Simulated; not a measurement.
## Two runs on TiPd

The cell is COD entry 1523469, as deposited and not checked against the literature; nothing was relaxed.

First run: DFT, PBE, PAW with the program's default frozen-core files, fully relativistic files with spin-orbit coupling.

Command: `dft run input.yaml --threads 1 --pin off --max-ram 2048MiB --backend cpu --events-out ev --progress --plain --runs-dir out` The run took 26 s on 1 thread of Arm Neoverse V2, with other jobs on the host, peak memory 0.63 GiB.

```yaml
crystal:
  lattice:
    - [3.18, 0.0, 0.0]
    - [0.0, 3.18, 0.0]
    - [0.0, 0.0, 3.18]
  atoms:
    - { symbol: Ti, position: [0.5, 0.5, 0.5] }
    - { symbol: Pd, position: [0.0, 0.0, 0.0] }
kpoints:
  mp_grid: { grid: [13, 13, 13] }
  band_path:
    path:
      - [0.0, 0.0, 0.0]
      - [0.0, 0.5, 0.0]
      - [0.5, 0.5, 0.0]
      - [0.0, 0.0, 0.0]
      - [0.5, 0.5, 0.5]
      - [0.0, 0.5, 0.0]
      - [0.5, 0.5, 0.5]
      - [0.5, 0.5, 0.0]
    npoints: 5
scf:
  occupations: { method: fermi_dirac, width: 0.08 }
hamiltonian:
  xc: pbe
  pseudopotentials: { kind: paw_fr }
output:
  forces: true
  stress: true
  eigenvalues: true
  efg: { contact_densities: true }
magnetization:
  noncollinear: true
  spin_orbit: true
```

Result: converged; pressure -0.45 GPa; no gap on the k mesh; 10 SCF iterations.

Spin polarisation is left out, and whether a magnetic state lies lower isn't shown here.

The input is then changed:

```diff
@@ -8,5 +8,5 @@
     - { symbol: Pd, position: [0.0, 0.0, 0.0] }
 kpoints:
-  mp_grid: { grid: [13, 13, 13] }
+  mp_grid: { grid: [6, 6, 6] }
   band_path:
     path:
@@ -22,7 +22,9 @@
 scf:
   occupations: { method: fermi_dirac, width: 0.08 }
+  algorithm: density_mixing
 hamiltonian:
   xc: pbe
   pseudopotentials: { kind: paw_fr }
+  hubbard: { sites: [{ species: Ti, l: d, u_eff: 1.0 }], double_counting: amf }
 output:
   forces: true
@@ -30,4 +32,8 @@
   eigenvalues: true
   efg: { contact_densities: true }
+  write_density: true
+  write_potential: true
+  elf: true
+  volumetric_format: npy
 magnetization:
   noncollinear: true
```

(1) What does the second run give?

Results:

(1) It converged; pressure -0.60 GPa; no gap on the k mesh; 10 SCF iterations.
